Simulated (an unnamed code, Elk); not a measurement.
# Bonding profile in AlIr

```
Al Ir
1.0
     2.99455    0.00000    0.00000
     0.00000    2.99455    0.00000
     0.00000    0.00000    2.99455
Al Ir
1 1
Direct
  0.00000 0.00000 0.00000
  0.50000 0.50000 0.50000
```

Atom numbers follow the list: Al1, Ir2.

The cell is the one relaxed in the Materials Project (mp-1885), not relaxed further here; entries there can be hypothetical.

No spin–orbit coupling, which matters for the heavy atoms here.

Theory: Elk 11.2.3 with local patches, DFT, PBE, all-electron APW+lo, Dirac cores, scalar-relativistic bands.

Numerical set-up: a Γ-centred 10×10×10 k mesh, Fermi–Dirac smearing of 0.0272 eV, R·Kmax = 8 on the mean sphere radius, lmax = 10, no spin polarisation; Elk's stock basis has no local orbital for empty d or f shells, so empty levels can lie too high; the unnamed code's LAPW agrees with Elk's plain run of this crystal in finding no gap (where the two part, Elk's levels and gaps are left out).

The line runs from the nucleus of Al1 to its nearest neighbour, Ir2 or a periodic image of it, 2.593 Å away.

Sphere radii: Al 1.98, Ir 2.52 bohr.

The ELF can kink where the line crosses a sphere's surface.

**Question.** What are the place and value of the density minimum between the two nuclei?

**Answer.** 0.29 e/Å³, about 0.92 Å from Al1, where the ELF is 0.19.

The profile (rows next to the minimum left out):

| x (Å) | density (e/Å³) | ELF |
| --- | --- | --- |
| 0.088 | 188 | 0.35 |
| 0.264 | 26.9 | 0.85 |
| 0.440 | 4.58 | 0.75 |
| 1.319 | 0.416 | 0.41 |
| 1.494 | 0.626 | 0.37 |
| 1.670 | 1.2 | 0.43 |
| 1.846 | 2.9 | 0.58 |
| 2.022 | 7.91 | 0.61 |
| 2.198 | 26 | 0.33 |
| 2.374 | 259 | 0.71 |

Wall times with 2 atoms in the input: unnamed code, 24 s on one thread of Intel Xeon Platinum 8581C (Emerald Rapids). The unnamed code was a development build.
